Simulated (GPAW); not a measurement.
The system is CoO.

```
Co O
1.0
     0.00000    2.13150    2.13150
     2.13150    0.00000    2.13150
     2.13150    2.13150    0.00000
Co O
1 1
Direct
  0.00000 0.00000 0.00000
  0.50000 0.50000 0.50000
```

| Quantity | Value |
| --- | --- |
| Program | GPAW 26.7.0 |
| Task | relaxation of cell and atoms |
| Functional | BLYP |
| Potentials or basis | PAW data sets generated in the run's folder for this functional |
| Cutoff | 800 eV |
| Basis | pw |
| k mesh | 11 × 11 × 11 |
| Occupations | fermi-dirac, width 0.05 eV |
| Spin | collinear spin, ferromagnetic start |
| Starting moments | [2.0, 0.0] μB |

At the start: pressure 5.3 GPa; volume 9.68 Å³/atom.

**Question.** How do energy, volume and symmetry change on relaxing?

**Answer.** Over 3 steps the energy falls by 5.7 meV/atom and the volume is 9.99 Å³/atom (+3.2 %); space group Fm-3m (No. 225, to 0.05 Å); moment 2.89 μB per cell.

Step by step:
| step | energy change (eV) | largest force (eV/Å) | pressure (GPa) | volume (Å³) |
| --- | --- | --- | --- | --- |
| 1 | 0.0000 | 0.0000 | 5.30 | 19.37 |
| 2 | -0.0043 | 0.0000 | 4.11 | 19.50 |
| 3 | -0.0114 | 0.0000 | 0.10 | 19.98 |

Final structure:
```
Co O
1.0
     0.00000    2.15388    2.15388
     2.15388    0.00000    2.15388
     2.15388    2.15388    0.00000
Co O
1 1
Direct
  0.00000 0.00000 0.00000
  0.50000 0.50000 0.50000
```

Caveat: each step starts from the last one's moments, so a moment once lost doesn't come back; the real-space grid changes only in steps as the cell moves; a cell with one magnetic atom can't hold antiferromagnetic order, which such compounds often take.

The BLYP cell relaxation behind this (2 atoms in its input) needed 76 s of wall time on one thread of Arm Neoverse V2. The host was shared with other jobs.
